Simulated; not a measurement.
The system is TiRh.

```
CELL_PARAMETERS angstrom
3.11520 0.00000 0.00000
0.00000 3.11520 0.00000
0.00000 0.00000 3.11520
ATOMIC_POSITIONS crystal
Rh 0.00000 0.00000 0.00000
Ti 0.50000 0.50000 0.50000
```

The cell comes from a database or a generator and needn't be the stable form of this composition.

Base run:

- Program: an electronic-structure code
- Functional: PBEsol
- Potentials or basis: built-in PAW
- Cutoff: 420 eV
- Density cutoff: 1680 eV
- k mesh: 7 × 7 × 7
- Occupations: fermi-dirac, width 0.05 eV
- Spin: spin-orbit coupling, no magnetisation

Its results: band gap on the k mesh none (metal or under the smearing width); pressure -8.3 GPa.

Problem. The run is repeated on the same cell with these changes: functional from PBEsol to r2SCAN; cutoff from 420 eV to 500 eV; density cutoff from 1680 eV to 2000 eV. What comes out?

Solution. Band gap on the k mesh none (metal or under the smearing width); pressure -4.8 GPa.

Caveats: the PAW data sets come from PBE, with cores solved anew for the run's functional, which leaves a small shift of forces and pressure.

Not every run made on this cell is shown here.

Wall-clock times with 2 atoms in the input: PBEsol band structure with spin-orbit coupling, 22 s on 2 threads of Arm Neoverse N1; r2SCAN band structure with spin-orbit coupling, 27 s on 2 threads of Arm Neoverse V1. Each time covers all that its run computed. The hosts were shared, and the program was a development build.
